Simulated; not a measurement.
The system is Cs2CdCl4.

```
Cs Cd Cl
1.0
    -2.63000    2.63000    8.44000
     2.63000   -2.63000    8.44000
     2.63000    2.63000   -8.44000
Cs Cd Cl
2 1 4
Cartesian
  0.0000 0.0000 10.8538
  0.0000 0.0000 6.0262
  0.0000 0.0000 0.0000
  2.6300 0.0000 0.0000
  0.0000 2.6300 0.0000
  0.0000 0.0000 14.3649
  0.0000 0.0000 2.5151
```

```yaml
Program: an electronic-structure code
Task: single point
Functional: PBE
Potentials_or_basis: built-in PAW
Cutoff: "420 eV (not typed: the program's choice for these potentials)"
k_mesh: 7 × 7 × 7
Occupations: fermi-dirac, width 0.05 eV
Spin: no spin polarisation
```

On this cell: pressure 1.8 GPa; largest force 0.607 eV/Å; band gap on the k mesh 3.48 eV, indirect (least direct gap 3.97 eV).

The same run follows on a disturbed copy (atoms moved at random, drawn with an rms of 0.05 Å):

```
CELL_PARAMETERS angstrom
-2.63000 2.63000 8.44000
2.63000 -2.63000 8.44000
2.63000 2.63000 -8.44000
ATOMIC_POSITIONS crystal
Cs 0.64518 0.63747 0.99482
Cs 0.35431 0.36392 0.00325
Cd 0.99916 0.99113 0.99236
Cl 0.00997 0.49878 0.50570
Cl 0.49910 0.01104 0.50879
Cl 0.85219 0.84447 0.98948
Cl 0.15169 0.15235 0.00841
```

Task: What does the disturbed cell give?

Result: The energy moves by +8.4 meV/atom; pressure 2.1 GPa; largest force 0.980 eV/Å; band gap on the k mesh 3.55 eV, indirect (least direct gap 4.06 eV).

Forces on the atoms (eV/Å):
```
Cs   0.048  0.015 -0.048
Cs  -0.032  0.028  0.044
Cd   0.071 -0.053  0.318
Cl  -0.029 -0.064 -0.018
Cl  -0.062  0.114 -0.010
Cl   0.042 -0.011 -0.979
Cl  -0.039 -0.028  0.693
```

Stress tensor (GPa, compression positive):
```
 1.76  0.00 -0.02
 0.00  1.73 -0.04
-0.02 -0.04  2.89
```

Caveats: odd divisions of the mesh miss points on the zone boundary, where band edges often lie, so the gap on the mesh can be too wide; spin-orbit coupling is left out, which moves the levels of the heavy elements.

A k mesh can miss the band edges.

Time and hardware: of two timed runs behind this (PBE single point; inputs of 7 atoms), the shorter took 11 s of wall time and the longer 60 s, on 4 threads of Arm Neoverse N1. Launch command: `dft run input.yaml --threads 4 --pin off --max-ram 10240MiB --backend cpu --events-out ev --progress --plain --runs-dir out`. The hosts were shared with other jobs. The program was a development build.
